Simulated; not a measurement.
Cell and atoms are relaxed with the symmetry kept. Start:

```
Ca Mg N
1.0
     3.53666    0.00000    0.00000
    -1.76833    3.06284    0.00000
     0.00000    0.00000    6.05851
Ca Mg N
1 2 2
Cartesian
  0.0000 0.0000 3.0293
  0.0000 2.0419 5.2097
  1.7683 1.0209 0.8488
  0.0000 2.0419 1.4086
  1.7683 1.0209 4.6499
```

Level of theory: DFT PBE, scalar-relativistic, plane waves, PAW.

Settings: cutoff 420 eV, Γ-centred mesh 9×9×6 on the computed 5-atom cell, Gaussian smearing of 0.02 eV; no spin polarisation.

Question: What does it relax to?

Answer: The volume increases by 0.26 Å³/atom to 13.39 Å³/atom, and the energy falls by 2.1 meV/atom. Final structure:
```yaml
crystal:
  lattice:
    - [3.55497, 0.00000, 0.00000]
    - [-1.77749, 3.07870, 0.00000]
    - [0.00000, 0.00000, 6.11701]
  atoms:
    - { symbol: Ca, position: [0.00000, 0.00000, 0.50000] }
    - { symbol: Mg, position: [0.33333, 0.66667, 0.85891] }
    - { symbol: Mg, position: [0.66667, 0.33333, 0.14109] }
    - { symbol: N, position: [0.33333, 0.66667, 0.23425] }
    - { symbol: N, position: [0.66667, 0.33333, 0.76575] }
```

Run time: a run of the PBE cell relaxation behind this (5 atoms in its input) took 24 s of wall time on one thread of Intel Xeon 6975P-C (Granite Rapids), with a peak memory of 0.53 GiB. The host was shared with other jobs. The program was a development build.
